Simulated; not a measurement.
Runs of the program on AlCu3. It takes space group Pm-3m (No. 221, cubic). Conventional cell: a = 3.637 Å, b = 3.637 Å, c = 3.637 Å, α = 90.00°, β = 90.00°, γ = 90.00°. Cu (site symmetry 4/mmm) is surrounded by 8 Cu at 2.57 Å and 4 Al at 2.57 Å. Al (site symmetry m-3m) has 12 Cu at 2.57 Å as nearest neighbours. The cell comes from a database or a generator and needn't be the stable form of this composition.

```csv
task,level,cutoff (eV),basis error allowed,pressure (GPa)
band structure,PBEsol,269,0.002 eV/atom,-0.8
band structure,r2SCAN,269,0.002 eV/atom,0.4
band structure,LDA,269,0.002 eV/atom,(a)
single point,PBEsol,290,0.001 eV/atom,-0.8
```

Alike in all rows: potentials or basis all-electron LAPW, scalar-relativistic; no spin polarisation; cell as given; k mesh 7 × 7 × 7; smearing fermi-dirac 0.05 eV.

Question: Fill in the values left out.

Answer: (a) -6.2.

Not every run made on this cell is shown here.

Timing: 4 timed runs behind this (inputs of 4 atoms) took 8.6 to 22 s of wall time each, on 2 threads of Arm Neoverse V2 or Intel Xeon Platinum 8259CL (Skylake/Cascade Lake). The hosts were shared, and the program was a development build.
